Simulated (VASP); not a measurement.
## PbI2 under changes of volume

One of the cells (42.624 Å³/atom); the others are scaled copies at fixed shape and fractional positions:

```xyz
3
Lattice="4.5852 0.0000 0.0000 -2.2926 3.9709 0.0000 0.0000 0.0000 7.0232" Properties=species:S:1:pos:R:3 pbc="T T T"
Pb    0.0000    0.0000    0.0000
I     2.2926    1.3236    5.1621
I     0.0000    2.6472    1.8611
```

| Property | Result |
| --- | --- |
| Program | VASP 6.6.1 |
| Functional | PBEsol |
| Potentials or basis | VASP PAW PBE potentials, release 64 (Pb_d, I) |
| Cutoff | 520 eV |
| k mesh | 7 × 7 × 4 |
| Occupations | fermi-dirac, width 0.05 eV |
| Spin | no spin polarisation |

```csv
volume (Å³/atom),energy over the lowest point (meV/atom),pressure (GPa),gap on the mesh (eV),largest force (eV/Å)
39.281,?,?,?,?
40.117,5.96,1.3,2.07,0.227
40.953,0.86,0.6,2.09,0.114
42.624,0.00,-0.5,2.13,0.086
43.460,3.59,-0.9,2.15,0.175
44.296,9.46,-1.4,2.16,0.257
```

Problem. What does the run at 39.281 Å³/atom give?

Solution. Energy over the lowest point 14.67 meV/atom; pressure 2.0 GPa; gap on the mesh 2.04 eV; largest force 0.348 eV/Å.

Worked out: A Birch-Murnaghan fit of order 3 (a polynomial in V^(-2/3)) to the other rows has its minimum at 41.90 Å³/atom with B0 = V·E''(V) = 27 GPa and B' = 4.8 at fixed shape and positions, which overstates the stiffness. It gives 14.69 meV/atom at 39.281 Å³/atom, against the run's 14.67, and -dE/dV = 2.0 GPa, against 2.0. A straight line through the other rows of the gap, of slope 0.939 eV per unit of ln V (its deformation potential), extrapolates to 2.05 eV, against the run's 2.04.

Energies are extrapolated to zero smearing.

Caveats: the PAW data sets were made with another functional, which shifts forces and pressure a little; spin-orbit coupling is left out, which as a rule narrows the gap of such compounds by several tenths of an eV; an odd mesh through Γ misses points on the zone boundary, where band edges often lie; this functional lacks dispersion, which binds the layers, so the pressure and a relaxed spacing across them are unreliable.

Time and hardware: 6 timed runs behind this (PBEsol equation of state; inputs of 3 atoms) took 58 to 79 s of wall time each (median 64 s), on one MPI rank of Intel Xeon Platinum 8375C (Ice Lake). Launch command: `mpirun -np 1 vasp_std > vasp.out`. The hosts were shared with other jobs, which can slow a run.
